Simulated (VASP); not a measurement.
FeSi2 (Linzhiite):

```
Fe Si
1.0
     2.68400    0.00000    0.00000
     0.00000    2.68400    0.00000
     0.00000    0.00000    5.12800
Fe Si
1 2
Direct
  0.00000 0.00000 0.00000
  0.50000 0.50000 0.27000
  0.50000 0.50000 0.73000
```

* Program: VASP 6.6.1
* Task: relaxation of cell and atoms
* Functional: PBE
* Dispersion: D3(BJ)
* Potentials or basis: VASP PAW PBE potentials, release 64 (Fe, Si)
* Cutoff: 600 eV
* k mesh: 14 × 14 × 8
* Occupations: methfessel-paxton, width 0.1 eV
* Spin: no spin polarisation

At the start: pressure -2.3 GPa; volume 12.31 Å³/atom.

**Question.** How do energy, volume and symmetry change on relaxing?

**Answer.** Over 8 steps the energy falls by 4.5 meV/atom and the volume is 12.13 Å³/atom (-1.5 %); space group P4/mmm (No. 123, to 0.05 Å).

The path:
| step | energy change (eV) | largest force (eV/Å) | pressure (GPa) | volume (Å³) |
| --- | --- | --- | --- | --- |
| 1 | 0.0000 | 0.5098 | -2.34 | 36.94 |
| 2 | -0.0068 | 0.2618 | 2.30 | 35.99 |
| 3 | -0.0129 | 0.0787 | 0.30 | 36.36 |
| 4 | -0.0129 | 0.0685 | 0.36 | 36.35 |
| 5 | -0.0135 | 0.0572 | -0.32 | 36.44 |
| 6 | -0.0135 | 0.0260 | -0.15 | 36.42 |
| 7 | -0.0136 | 0.0167 | 0.05 | 36.37 |
| 8 | -0.0136 | 0.0017 | -0.01 | 36.39 |

Final structure:
```xyz
3
Lattice="2.6708 0.0000 0.0000 0.0000 2.6708 0.0000 0.0000 0.0000 5.1009" Properties=species:S:1:pos:R:3 pbc="T T T"
Fe    0.0000    0.0000    0.0000
Si    1.3354    1.3354    1.3950
Si    1.3354    1.3354    3.7059
```

Caveat: pairwise dispersion overbinds metals, which lowers pressure and volume.

Time and hardware: the PBE+D3(BJ) cell relaxation behind this (3 atoms in its input) took 2.7 min of wall time on one MPI rank of Intel Xeon Platinum 8488C (Sapphire Rapids). Command: `mpirun -np 1 vasp_std > vasp.out`. The host was shared with other jobs.
